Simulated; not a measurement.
**CuPt: properties at the relaxed cell**

One table from this session's results is given with a row withheld; the runs are named, their logs left out.

Computed with an electronic-structure code (DFT PBE, scalar-relativistic, plane waves, PAW, unless a step's input says otherwise).

**The starting structure**

Symmetry: R-3m, No. 166, trigonal system. The conventional cell has a = 2.740 Å, b = 2.740 Å, c = 12.930 Å, α = 90.00°, β = 90.00°, γ = 120.00°. Cu (site symmetry -3m) has 6 Pt at 2.67 Å and 6 Cu at 2.74 Å as nearest neighbours. Around Pt (site symmetry -3m) lie 6 Cu at 2.67 Å and 6 Pt at 2.74 Å.

Structure file:

```xyz
2
Lattice="1.3701 0.7910 4.3101 -1.3701 0.7910 4.3101 0.0000 -1.5820 4.3101" Properties=species:S:1:pos:R:3 pbc="T T T"
Cu    0.0000    0.0000    0.0000
Pt    0.0000    0.0000    6.4652
```

It goes back to an entry of the Materials Project, which need not be the stable form.

This cell was relaxed beforehand with the same method: volume 14.01 Å³/atom, gap on the mesh none (metal).

The first run:

input.yaml reads:

```yaml
crystal:
  lattice:
    - [1.3622969706, 0.7865225227, 4.24445499]
    - [-1.3622969706, 0.7865225227, 4.24445499]
    - [0.0, -1.5730450453, 4.24445499]
  atoms:
    - { symbol: Cu, position: [0.0, 0.0, 0.0] }
    - { symbol: Pt, position: [0.5, 0.5, 0.5] }
basis:
  ecutwfc: 420
kpoints:
  mp_grid: { grid: [18, 18, 18] }
hamiltonian:
  xc: pbe
scf:
  occupations: { method: gaussian, width: 0.1 }
output:
  forces: true
  stress: true
  eigenvalues: true
  populations: true
```

Launch:

```
$ dft run input.yaml --threads 1 --pin off --max-ram 2560MiB --backend cpu --events-out ev --progress --plain --runs-dir out
```

Steps of the session up to this table: Back to the database's cell; Volume × 0.97; Point at V/V0 = 1.03; Point at V/V0 = 0.94; Point at V/V0 = 1.06; The cell scaled to 0.91 of its volume; The cell scaled to 1.10 of its volume; Point at V/V0 = 0.88.

One table of the session follows, with a row left open; its other results are not shown here.

It belongs to the step «Equation of state». 

```
volume (Å³/atom)  energy above the lowest point (meV/atom)  pressure (GPa)
          12.332                                     160.4           34.93
          12.752                                         ?               ?
          13.173                                      34.9           14.23
          13.593                                       8.1            6.44
          14.014                                       0.0           -0.02
          14.434                                       7.3           -5.37
          14.854                                      27.4           -9.79
          15.415                                      70.3          -14.49
```

**Question.** Estimate the row for volume (Å³/atom) = 12.752.

Worked estimate for «energy above the lowest point (meV/atom)». A straight line through the neighbours (12.332, 160.4) and (13.173, 34.9) gives 160.4 + (34.9 − 160.4) × (12.752 − 12.332) / (13.173 − 12.332) = 97.7; a parabola fitted to 3 rows on both sides gives 85.7.

The run gave: energy above the lowest point (meV/atom): 84.1; pressure (GPa): 23.62. In «energy above the lowest point (meV/atom)» the line misses by +13.6 and the parabola by +1.6.

Wall-clock times with 2 atoms in the input, where recorded: PBE single point, 21 s on one thread of Arm Neoverse V2; PBE fixed-volume relaxation (7 runs), 58 to 75 s each on one thread of Arm Neoverse V2; PBE cell relaxation, 2.2 min on one thread of Arm Neoverse V1. This isn't a like-for-like benchmark. The hosts were shared with other jobs. The program was a development build.
